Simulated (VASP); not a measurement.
Here is a VASP 6.6.1 calculation.

Contents of INCAR:

```
SYSTEM = P2W
ALGO = Fast
EDIFF = 1E-6
ENCUT = 520
GGA = PE
ISIF = 2
ISMEAR = 0
LASPH = .True.
LCHARG = .False.
LREAL = .False.
LWAVE = .False.
NBANDS = 33
NELM = 100
PREC = Accurate
SIGMA = 0.15
```

KPOINTS

```
k-points
0
Gamma
  6 6 4
  0 0 0
```

File POSCAR:

```
P2W
1.0
    1.5933669832     -5.6065488546      0.0000000000
    1.5933669832      5.6065488546      0.0000000000
    0.0000000000      0.0000000000      5.0051530776
P W
4 2
Direct
    0.5696145756      0.4303854244      0.3828106233
    0.4303854244      0.5696145756      0.8828106233
    0.7017865952      0.2982134048      0.7000215162
    0.2982134048      0.7017865952      0.2000215162
    0.9067326770      0.0932673230      0.5001678606
    0.0932673230      0.9067326770      0.0001678606
```

Potentials or basis: VASP PAW PBE potentials, release 64 (P, W_sv).

Run with:

```console
$ cat potpaw_PBE.64/P/POTCAR potpaw_PBE.64/W_sv/POTCAR > POTCAR
$ mpirun -np 1 vasp_std > vasp.out
```

(1) What does it give for the band gap on the k mesh?

(2) Predict the pressure.

(3) Predict the largest force.

Results:

(1) none (metal or under the smearing width).

(2) 0.0 GPa.

(3) 0.052 eV/Å.

Cost: the PBE single point behind this (6 atoms in its input) took 2.7 min on one MPI rank of AMD EPYC 9R45 (Zen 5). The host was shared with other jobs.
